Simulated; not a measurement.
Crystal: TiNi.

```
Ni Ti
1.0
     2.79989    0.00000    0.00000
    -0.00131    4.17109    0.00000
    -0.45186   -0.00906    4.64906
Ni Ti
2 2
Direct
  0.02096 0.24946 0.17805
  0.97904 0.75054 0.82195
  0.56461 0.74955 0.28832
  0.43539 0.25045 0.71168
```

The cell is a database's computed one.

Below is the output of the program for this cell. Logs are shortened: lines on timing, memory, paths and dates and some standing lists are left out, and cuts for length are marked.

```text
Warning: RAYON_NUM_THREADS=4 ignored (pool sized by the plan → 4); use --threads N
LAPW: plane waves up to 8.434 Å⁻¹, error target 2.0e-3 eV per atom; small_component_spin mean_spin; Ti in spheres of 1.249 Å, 12 of its electrons in bands, Dirac shells []; Ni in spheres of 1.275 Å, 18 of its electrons in bands, Dirac shells [] (how accurate: hamiltonian.pseudopotentials.lapw.basis_error, Limitations)
Engine: dft, aarch64-unknown-linux-gnu
Pseudopotentials: kind: all_electron
Pseudopotential: Ni, LAPW, valence charge 18, lapw/all_electron/scalar/gaussian/Ni, Koelling and Harmon's equation, gaussian nucleus
Pseudopotential: Ti, LAPW, valence charge 12, lapw/all_electron/scalar/gaussian/Ti, Koelling and Harmon's equation, gaussian nucleus
Functional definition: SPW92
  exchange = slater_x
  correlation = pw_c
Crystal: 4 atoms, lattice volume = 54.294 Å³
Basis set: ecut = 270.98158839121686 eV, 563 PW (Γ), exchange–correlation at level 2
Bands: 39, of which v1, the nominal top of the filled ones, is band 30 counted from 1 (29 counted from 0)
Symmetry: 2 space group operations
Space group: P-1 (ITA 2), of the structure as read, at distance tolerance 3.8e-5 Å
Magnetic group: BNS 2.4 (UNI 4), of the structure as read, at distance tolerance 3.8e-5 Å
k-points: 212 of 420
Non-local potential: Ni, projectors of the file, none
Non-local potential: Ti, projectors of the file, none
[... 27 lines left out ...]
Magnetization: -0.0000 μB (30.0000 up, 30.0000 down)
Absolute magnetization: 0.0000 μB (∫|ρ↑−ρ↓|)
Spin contamination: 0.0000 ħ² per cell (⟨S²⟩ above its minimum at these occupations)
Per-site moments (μB) at R_I (Å): [(2.621229686639026e-7, 1.2754036090082141), (2.621229686639026e-7, 1.2754036090082141), (-1.0031113575337258e-6, 1.2492617810539863), (-1.0031113575337258e-6, 1.2492617810539863)]
Free energy (F): -129002.952242 eV
Harris-Foulkes:  -129002.952242 eV  (|F-HF|=6.48e-9)
Internal energy: -129002.915661 eV  (E = F + TS)
E sigma→0 (E₀):  -129002.933952 eV
Entropy (-TS):   -0.036581 eV (-9.145 meV/atom)
Fermi energy:    15.945429 eV
--- Per-component energies (eV) ---
  E_band       = -904.000141
  E_kinetic    = 130701.146832
  E_xc         = -5521.191152
  E_electrostatic = -254182.871342  (all electrons and nuclei)
  E_smearing   = -0.036581  (= −TS)
  E_closure    = 0.000000  (closes the sum)
  E_atoms      = -128969.815389  (free atoms, spherical and without spin; not in F)
  Σ components = -129002.952242   (vs F -129002.952242, Δ=0.00e0)
  Basis errors (estimates in eV, not in F): energy 5.0e-4 per atom: plane waves 4.0e-4 (2.2e-4 summed), levels above the bands 1.8e-32, relativity 5.6e-9, radial functions 9.6e-5, core shells 1.7e-6; eigenvalues (radial functions only) 2.0e-6; not estimated: angular momenta, meshes, grids; target (lapw.basis_error) 2.0e-3; muffin-tin radii Ti 1.249 Å, Ni 1.275 Å
--- Forces (eV/Å), atoms counted from 1 ---
  atom   1  Ni     0.05827623     0.01122524    -0.16504898
  atom   2  Ni    -0.05827623    -0.01122524     0.16504898
  atom   3  Ti     0.07798178     0.00868449    -0.32524203
  atom   4  Ti    -0.07798178    -0.00868449     0.32524203
  max |Σ_I F_I| component: 0.00e0 eV/Å
--- Stress (GPa, compression-positive) ---
      -11.556753       0.010235      -0.399705
        0.010235     -12.390129       0.143760
       -0.399705       0.143760     -11.994036
  P = ⅓ Tr σ = -11.9803 GPa (-119.803 kbar)
--- Band table (eV; the first three rows and the last of 424) ---
  k-point 0 ↑: bands = ["-86.7001", "-86.6955", "-47.5850", "-47.5520", "-47.5112", "-47.4946", "-47.4655", "-47.4632", "-40.4520", "-40.4023", "-17.1129", "-17.0868", "-16.9175", "-16.8925", "-16.7267", "-16.7137", "8.3502", "11.7491", "12.2590", "12.3118", "12.3801", "13.6678", "13.8220", "13.9141", "14.1958", "14.3769", "14.4310", "14.5759", "15.4356", "16.0644", "16.0720", "16.2756", "16.9811", "18.2838", "18.2967", "18.4645", "18.6672", "18.7287", "18.8312"]
  k-point 1 ↑: bands = ["-86.7001", "-86.6955", "-47.5850", "-47.5521", "-47.5111", "-47.4948", "-47.4655", "-47.4632", "-40.4502", "-40.4037", "-17.1071", "-17.0784", "-16.9236", "-16.9041", "-16.7261", "-16.7144", "8.5681", "11.7167", "12.2295", "12.4090", "12.4146", "13.6774", "13.7043", "13.9793", "14.1861", "14.2928", "14.3203", "14.4967", "15.2969", "16.0204", "16.0711", "16.2498", "16.6682", "18.2314", "18.3320", "18.4497", "18.5172", "18.6955", "19.1034"]
  k-point 2 ↑: bands = ["-86.7001", "-86.6955", "-47.5848", "-47.5522", "-47.5109", "-47.4952", "-47.4656", "-47.4632", "-40.4462", "-40.4069", "-17.0941", "-17.0570", "-16.9371", "-16.9321", "-16.7244", "-16.7164", "9.1795", "11.2047", "12.3700", "12.4994", "12.6696", "13.4443", "13.6932", "13.9351", "14.0691", "14.1665", "14.2803", "14.3944", "15.1298", "15.9924", "16.0334", "16.1659", "16.3944", "17.5876", "18.1851", "18.2998", "18.5323", "18.7280", "20.2340"]
  k-point 211 ↓: bands = ["-86.6961", "-86.6951", "-47.5722", "-47.5654", "-47.5075", "-47.5072", "-47.4865", "-47.4844", "-40.3655", "-40.3564", "-17.2403", "-17.2296", "-17.0311", "-17.0160", "-16.8733", "-16.8570", "12.0157", "12.2503", "12.5827", "12.6178", "13.2000", "13.2489", "13.5649", "13.6333", "13.8235", "14.0941", "15.0888", "15.3000", "15.3924", "15.5615", "15.7354", "16.1793", "16.8026", "17.2539", "18.3819", "18.7812", "18.8684", "19.6284", "20.5816"]
```

Task: What input gives this log?

Result: Band structure with LDA, collinear spin, ferromagnetic start. The files as run (others can give the same):

input.yaml
```yaml
crystal:
  lattice:
    - [2.799886, 0.0, 0.0]
    - [-0.001309, 4.1710899291, 0.0]
    - [-0.451859, -0.0090649934, 4.6490631623]
  atoms:
    - { symbol: Ni, position: [0.020959, 0.24946, 0.178047], spin: 1.0 }
    - { symbol: Ni, position: [0.979041, 0.75054, 0.821953], spin: 1.0 }
    - { symbol: Ti, position: [0.564608, 0.749553, 0.288322], spin: 1.0 }
    - { symbol: Ti, position: [0.435392, 0.250447, 0.711678], spin: 1.0 }
kpoints:
  mp_grid: { grid: [10, 7, 6] }
  band_path:
    path: [[0.5, 0.0, 0.0], [0.0, 0.0, 0.0], [0.0, -0.5, 0.0]]
    npoints: 6
scf:
  occupations: { method: fermi_dirac, width: 0.05 }
hamiltonian:
  xc: lda
  pseudopotentials: { kind: all_electron, lapw: { basis_error: 0.002 } }
magnetization:
  spin_polarized: true
output:
  forces: true
  stress: true
  eigenvalues: true
```

Potentials or basis: all-electron LAPW, scalar-relativistic.
Run with:
```sh
$ dft run input.yaml --threads 4 --pin off --max-ram 12288MiB --backend cpu --events-out ev --progress --plain --runs-dir out
```

Caveat: the starting moments weren't kept.

Time and hardware: the LDA band structure behind this (4 atoms in its input) took 88 s of wall time on 4 threads of Arm Neoverse V2, with a peak memory of 1.8 GiB. The host was shared with other jobs. The program was a development build.
